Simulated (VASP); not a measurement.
Crystal: NbW.

```
CELL_PARAMETERS angstrom
1.61743 -2.27363 0.00000
1.61743 2.27363 0.00000
0.00000 0.00000 4.59849
ATOMIC_POSITIONS crystal
W 0.50000 0.50000 0.50000
Nb 0.00000 0.00000 0.00000
```

The cell comes from a database or a generator and needn't be the stable form of this composition.

* Program: VASP 6.6.1
* Task: relaxation of cell and atoms
* Functional: PBEsol
* Potentials or basis: VASP PAW PBE potentials, release 64 (W_sv, Nb_sv)
* Cutoff: 600 eV
* k mesh: 8 × 8 × 6
* Occupations: fermi-dirac, width 0.05 eV
* Spin: no spin polarisation

At the start: pressure -6.7 GPa; volume 16.91 Å³/atom.

Problem. Where does the relaxation end?

Solution. Over 8 steps the energy falls by 10.0 meV/atom and the volume is 16.45 Å³/atom (-2.7 %); space group Cmmm (No. 65, to 0.05 Å).

Step by step:
| step | energy change (eV) | largest force (eV/Å) | pressure (GPa) | volume (Å³) |
| --- | --- | --- | --- | --- |
| 1 | 0.0000 | 0.0000 | -6.71 | 33.82 |
| 2 | 0.1419 | 0.0000 | 22.89 | 30.47 |
| 3 | -0.0200 | 0.0000 | -0.20 | 32.92 |
| 4 | -0.0200 | 0.0000 | -0.03 | 32.90 |
| 5 | -0.0200 | 0.0000 | 0.11 | 32.88 |
| 6 | -0.0200 | 0.0000 | -0.24 | 32.92 |
| 7 | -0.0200 | 0.0000 | -0.08 | 32.90 |
| 8 | -0.0200 | 0.0000 | -0.02 | 32.89 |

Final structure:
```
CELL_PARAMETERS angstrom
1.60239 -2.25493 0.00000
1.60239 2.25493 0.00000
0.00000 0.00000 4.55155
ATOMIC_POSITIONS crystal
W 0.50000 0.50000 0.50000
Nb 0.00000 0.00000 0.00000
```

Caveat: the PAW data sets were made with another functional, which shifts forces and pressure a little.

Cost: the PBEsol cell relaxation behind this (2 atoms in its input) took 3.1 min of wall time on one MPI rank of Intel Xeon Platinum 8488C (Sapphire Rapids). Command: `mpirun -np 1 vasp_std > vasp.out`. The host was shared, so the time is rough.
